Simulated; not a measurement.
**CdTe: the effect of functional**

CdTe:

```
CELL_PARAMETERS angstrom
4.63327 0.00000 0.00000
-2.31663 4.01253 0.00000
0.00000 0.00000 7.60243
ATOMIC_POSITIONS crystal
Te 0.66667 0.33333 0.87464
Te 0.33333 0.66667 0.37464
Cd 0.66667 0.33333 0.50036
Cd 0.33333 0.66667 0.00036
```

Measurements of this composition are mostly on another form, of space group No. 216.

Alike in all runs:

| Quantity | Value |
| --- | --- |
| Program | unnamed code |
| Task | band structure |
| Potentials or basis | all-electron LAPW, scalar-relativistic |
| Basis error allowed | 0.002 eV/atom |
| k mesh | 7 × 7 × 4 |
| Occupations | fermi-dirac, width 0.05 eV |
| Spin | no spin polarisation |

```csv
functional,cutoff,gap on the mesh (eV),pressure (GPa)
LDA,227 eV (chosen from the basis error),?,?
PBEsol,227 eV (chosen from the basis error),0.59,-1.3
r2SCAN,226 eV (chosen from the basis error),1.21,-0.1
```

What does the run with functional LDA give?

gap on the mesh 0.43 eV; pressure -2.7 GPa.

Caveats: spin-orbit coupling is left out, which moves the levels of the heavy elements.

Runs at the PBE level aren't shown here.

Wall times with 4 atoms in the input: LDA band structure, 48 s; PBEsol band structure, 49 s; r2SCAN band structure, 55 s. They ran on 2 threads of Arm Neoverse V1. Each time covers all that its run computed. The hosts were shared with other jobs. The program was a development build.
